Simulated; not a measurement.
A plane-wave DFT run (scalar-relativistic PAW potentials unless the input names others): input and command.

```yaml
crystal:
  lattice:
    - [-2.2475184995, 2.2475184995, 3.3661533928]
    - [2.2475184995, -2.2475184995, 3.3661533928]
    - [2.2475184995, 2.2475184995, -3.3661533928]
  atoms:
    - { symbol: B, position: [0.75, 0.25, 0.5] }
    - { symbol: P, position: [0.0, 0.0, 0.0] }
    - { symbol: O, position: [0.385327045, 0.251579619, 0.3830550702] }
    - { symbol: O, position: [0.748420381, 0.1314754512, 0.133747426] }
    - { symbol: O, position: [0.8685245488, 1.0022719748, 0.6169449298] }
    - { symbol: O, position: [-0.0022719748, 0.614672955, 0.866252574] }
basis:
  ecutwfc: 420
kpoints:
  mp_grid: { grid: [8, 8, 8] }
hamiltonian:
  xc: pbe
scf:
  max_iter: 60
output:
  forces: true
  eigenvalues: true
  stress: true
```

```bash
dft run input.yaml --threads 1 --pin off --max-ram 2560MiB --backend cpu --events-out ev --progress --plain --runs-dir out
```

Task: Will this input run?

Result: The program refuses it, because of no occupation method (scf.occupations: {"method": "gaussian", "width": 0.02} → not typed). With the sound run's settings it is accepted.

Abridged log:
```
Error: YAML parse error: `scf.occupations.method` is required: fixed only where the cell keeps a band gap throughout the run, explicit beside scf.occupations.values (under evaluate: without them), else a smearing such as fermi_dirac (scf.occupations.width is optional; its entry in the input reference gives the default)
```